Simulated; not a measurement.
**AgI: reading a single point**

```
CELL_PARAMETERS angstrom
4.57945 0.00000 0.00000
0.00000 4.57945 0.00000
0.00000 0.00000 5.99928
ATOMIC_POSITIONS crystal
I 0.50000 0.00000 0.30000
I 0.00000 0.50000 0.70000
Ag 0.00000 0.00000 0.00000
Ag 0.50000 0.50000 0.00000
```

Method: r2SCAN0, no spin polarisation; PAW, plane waves to 500 eV, 6×6×4 Γ-centred mesh, fermi-dirac occupations (width 0.0621 eV), atoms fixed.

Task: Give the Bader charges.

Result: Bader charges in e: Ag +0.36, I -0.36. In the mean Ag gives up most and I takes most.

Task: Is the cell too large or too small?

Result: The pressure is 0.0 GPa (compression positive), so with the atoms held at these fractions the cell is close to zero pressure.

Task: Which atom feels the largest force, and which way?

Result: The largest is on I1 (and as large on other atoms): 0.32 eV/Å, components (0.00, 0.00, -0.32). It makes 52° with the line to a nearest neighbour, Ag3 at 2.91 Å.

Task: Metal or insulator? Give the gap.

Result: The gap is 3.27 eV, direct at the points sampled.

Task: What do density and ELF say about some of the short contacts?

Result: I–Ag at 2.91 Å: least valence density 0.26 e/Å³ and ELF 0.16 there. Ag–Ag at 3.24 Å: least valence density 0.10 e/Å³ and ELF 0.08 there. These are pseudo-fields; inside the PAW spheres they differ from the all-electron ones.

Origin: a database entry at a rescaled volume. Caveats: no spin-orbit coupling, which can shift this gap by tenths of an eV; the exchange threshold is loose for a stress; the SCF threshold is loose for a stress.

The run behind this (4 atoms in its input) took 9.2 min (wall time) on 2 threads of Arm Neoverse V1, with a peak memory of 4 GiB. The command was `dft run input.yaml --threads 2 --pin off --max-ram 5120MiB --backend cpu --events-out ev --progress --plain --runs-dir out`. The host was shared, so the time is rough. The program was a development build.
